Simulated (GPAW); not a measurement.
Runs of GPAW 26.7.0 on FeSi2 (Linzhiite). Symmetry: P4/mmm, No. 123, tetragonal system. The conventional cell has a = 2.684 Å, b = 2.684 Å, c = 5.128 Å, α = 90.00°, β = 90.00°, γ = 90.00°. Fe (site symmetry 4/mmm) has 8 Si at 2.35 Å and 4 Fe at 2.68 Å as nearest neighbours. Around Si (site symmetry 4mm) lie 4 Fe at 2.35 Å and 5 Si at 2.36 to 2.68 Å. 

```tsv
level	gap on the mesh (eV)	pressure (GPa)	moment (μB)	relaxed volume (Å³/atom)
PBEsol+D3(BJ)+ATM	none	0.0	0.11	12.08
PBEsol+D3	none	0.0	0.11	12.11
PBEsol+D4	none	0.0	0.12	(b)
PBEsol	none	0.1	0.13	12.34
PBEsol+D3(BJ)	none	0.0	0.11	(a)
```

Alike in all rows: task relaxation of cell and atoms; potentials or basis PAW data sets generated in the run's folder for this functional, pw; spin collinear, ferromagnetic start; cell relaxed; k mesh 7 × 7 × 4; cutoff (eV) 600; smearing fermi-dirac 0.05 eV.

Fill in the values left out.

(a) 12.03; (b) 12.15.

Caveats: each step starts from the last one's moments, so a moment once lost doesn't come back; the real-space grid changes only in steps as the cell moves; pairwise dispersion overbinds metals, which lowers pressure and volume (some runs).

A gap of «none» marks a metal or a gap under the smearing width.

Time and hardware: 5 timed runs behind this (inputs of 3 atoms) needed 3.8 to 4.4 min of wall time each (median 4.3 min), on one thread of Intel Xeon at 2.5 GHz (Skylake/Cascade Lake). For example: PBEsol cell relaxation, 3.8 min; PBEsol+D3 cell relaxation, 4.4 min. The times give a sense of scale, and aren't a controlled comparison. The hosts were shared with other jobs.
